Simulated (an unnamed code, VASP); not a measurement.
CsH in VASP and in the unnamed code

```
Cs H
1.0
     0.00000    3.18800    3.18800
     3.18800    0.00000    3.18800
     3.18800    3.18800    0.00000
Cs H
1 1
Direct
  0.00000 0.00000 0.00000
  0.50000 0.50000 0.50000
```

Alike in both runs: task single point; functional PBE; k mesh 6 × 6 × 6; occupations gaussian, width 0.1 eV; no spin polarisation.

|  | VASP | unnamed code |
| --- | --- | --- |
| version | VASP 6.6.1 | unnamed code |
| potentials or method | VASP PAW PBE potentials, release 64 (Cs_sv, H) | scalar-relativistic, plane waves, PAW |
| plane-wave cutoff (eV) | 520 | 420 |
| valence electrons in the cell | 10 | 10 |

VASP gave:

| Quantity | Value |
| --- | --- |
| gap on the k mesh at the Fermi level (eV) | 2.31 |
| least direct gap on the mesh (eV) | 2.31 |
| pressure (GPa) | 0.3 |

Question: Which values does the unnamed code return?

Answer: gap on the k mesh at the Fermi level (eV): 2.33; least direct gap on the mesh (eV): 2.33; pressure (GPa): 0.3.

Caveats: spin-orbit coupling is left out, which moves the levels of the heavy elements. A k mesh can miss the band edges.

How long it took:

- unnamed code: 1.9 s of wall time on 1 thread (processor not recorded), started by `dft run input.yaml --threads 1 --pin off --max-ram 1331MiB --backend cpu --events-out ev --progress --plain --runs-dir out`.

Each time is that of a single run on a host shared with other jobs, which can slow it. A run may also have computed things that aren't shown. The unnamed code was a development build. These times show the scale of the cost.
